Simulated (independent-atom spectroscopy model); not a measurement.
MgAl₂H₈: photoelectron survey

Material: MgAl₂H₈, density 1.001 g/cm³ (from a DFT-relaxed cell). Simulated without chemical shifts from Dirac-Slater cross sections, dipole angular factors and TPP-2M paths; analyser transmission is flat. The TPP-2M gap parameter is set to 0, which shortens the paths if the solid is an insulator. At this photon energy non-dipole terms are ignored and TPP-2M is extrapolated. Listed are full shells bound by more than 14 eV, with kinetic energy above 150 eV and area above 1 % of the strongest (a doublet is listed only if both partners pass the cuts on binding and kinetic energy, and then whole if its stronger partner passes 1 %); Auger lines and the 2s levels of N, O and F are left out, and shallow levels are bands in real solids.

Conditions: photon energy 2984.3 eV, 90° between source and analyser.

```
binding energy (eV)  assignment  relative intensity
               72.6       Al 2p                 2.8
               88.6       Mg 2s                 3.7
              117.8       Al 2s                 9.9
             1303.0       Mg 1s                43.4
             1559.0       Al 1s               100.0
```

Q: How do the shares of the listed intensity compare with the atomic fractions?

A: Al: 70.6 % of the intensity, 18.2 % of the atoms; Mg: 29.4 % of the intensity, 9.1 % of the atoms. Subshell cross sections and mean free paths differ from peak to peak. No peak is listed for H (not excited, outside the range or under the cut).
